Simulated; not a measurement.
NbH2 (Fm-3m) under several functionals

Plane-wave DFT with scalar-relativistic PAW potentials. The same structure was relaxed (cell and atoms, symmetry kept) in separate runs at each level. No spin polarisation.

```tsv
level	cutoff (eV)	k mesh	V (Å³/atom)	a (Å)
LDA	420	16×16×16	7.570	4.495
PBE+D3(BJ)	420	16×16×16	7.621	4.505
PBEsol	420	16×16×16	7.685	4.518
```

Question: Where does PBE (420 eV, k mesh 16×16×16) fall?

Answer: V (Å³/atom) 7.901, a (Å) 4.560. Its volume is the largest of the set. The usual order of volumes, LDA < PBEsol < PBE, holds here (7.570, 7.685, 7.901 Å³/atom). As a rule LDA overbinds; PBEsol, built on the gradient expansion of slowly varying densities, lies between LDA and PBE; PBE's stronger gradient term for exchange weakens bonds. Adding D3 to PBE changes the volume by -3.5 %; the term is attractive, so it pulls cells in. In metals the pairwise form ignores screening by the conduction electrons and often pulls in too far.

Cost: 4 timed runs behind this (inputs of 3 atoms) took 3.1 to 11 s of wall time each, on 1 to 4 threads of AMD EPYC 7R43 (Zen 3) or Arm Neoverse V1. The hosts were shared with other jobs. The program was a development build.
